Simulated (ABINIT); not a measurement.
Runs of ABINIT 10.8.3 (patched build) on TlBi2. Symmetry: P6/mmm, No. 191, hexagonal system. Conventional cell: a = 5.709 Å, b = 5.709 Å, c = 3.394 Å, α = 90.00°, β = 90.00°, γ = 120.00°. Bi (site symmetry -6m2) is surrounded by 5 Bi at 3.30 to 3.39 Å and 6 Tl at 3.71 Å. Tl (site symmetry 6/mmm) has 2 Tl at 3.39 Å and 12 Bi at 3.71 Å as nearest neighbours. The cell is a database's computed one.

| task | level | potentials or basis | cell | k mesh | cutoff (eV) | smearing | bands in the sums | broadening (eV) | scissor shift (eV) | tensor components | stop of the response cycle (tolvrs) | gap on the mesh (eV) | pressure (GPa) | largest force (eV/Å) |
| --- | --- | --- | --- | --- | --- | --- | --- | --- | --- | --- | --- | --- | --- | --- |
| optical spectrum | LDA | PseudoDojo NC SR LDA v0.4 stringent | as given | 10 × 10 × 12, shifted | 925 | gaussian 0.1 eV | 40 | 0.1 | 0 | [11, 33] | - | - | (a) | - |
| phonons | LDA-Teter | JTH PAW LDA v2.0 sp | cell strained at random at fixed volume | 8 × 8 × 10 | 272 | fermi-dirac 0.2 eV | - | - | - | - | 1e-08 | none | -2.8 | 0.03 |
| single point | LDA | PseudoDojo NC SR LDA v0.4 stringent | as given | 4 × 4 × 6 | 925 | fermi-dirac 0.05 eV | - | - | - | - | - | none | -4.8 | - |
| positron lifetime | LDA | JTH PAW LDA v2.0 | cell relaxed at zero pressure by an earlier run | 4 × 4 × 6 | 816 | cold (ABINIT) 0.136 eV | - | - | - | - | - | none | 0.0 | - |
| single point | LDA-Teter | JTH PAW LDA v2.0 sp | cell strained at random | 4 × 4 × 6 | 272 | fermi-dirac 0.05 eV | - | - | - | - | - | none | -2.6 | 0.07 |
| relaxation of cell and atoms | LDA | JTH PAW LDA v2.0 | relaxed | 4 × 4 × 6 | 816 | fermi-dirac 0.05 eV | - | - | - | - | - | none | 0.0 | - |

Alike in all rows: no spin polarisation.

Task: Estimate the missing entries.

Result: (a) -5.2.

Caveats: spin-orbit coupling is left out, which moves the levels of the heavy elements; the cutoff is short for stress, so the pressure is rough (some runs); this set keeps more shells in the core, which shifts pressures and gaps (some runs); the intraband (Drude) term is left out (some runs); spectra need much finer meshes, so this one isn't converged (some runs); independent-particle spectra lack excitons (some runs); the PAW basis is incomplete for the positron (some runs).

A k mesh can miss the band edges, and the runs leave out spin-orbit coupling on Bi, Tl.

A gap of «none» marks a metal or a gap under the smearing width.

The runs don't all hold the same shells in valence.

Cost: 6 timed runs behind this needed 7.3 s to 16 min of wall time each (median 5.3 min), on 1 to 4 threads or MPI ranks of Arm Neoverse V1 or Intel Xeon 6975P-C (Granite Rapids). For example: LDA-Teter single point (3 atoms), 7.3 s on one thread; LDA single point (3 atoms), 42 s on 4 MPI ranks; LDA-Teter phonon run, 11 min on one thread; LDA cell relaxation (3 atoms), 16 min on one thread. Launch command of the longest: `abinit run.abi > log 2>&1`. This isn't a like-for-like benchmark. The hosts were shared with other jobs.
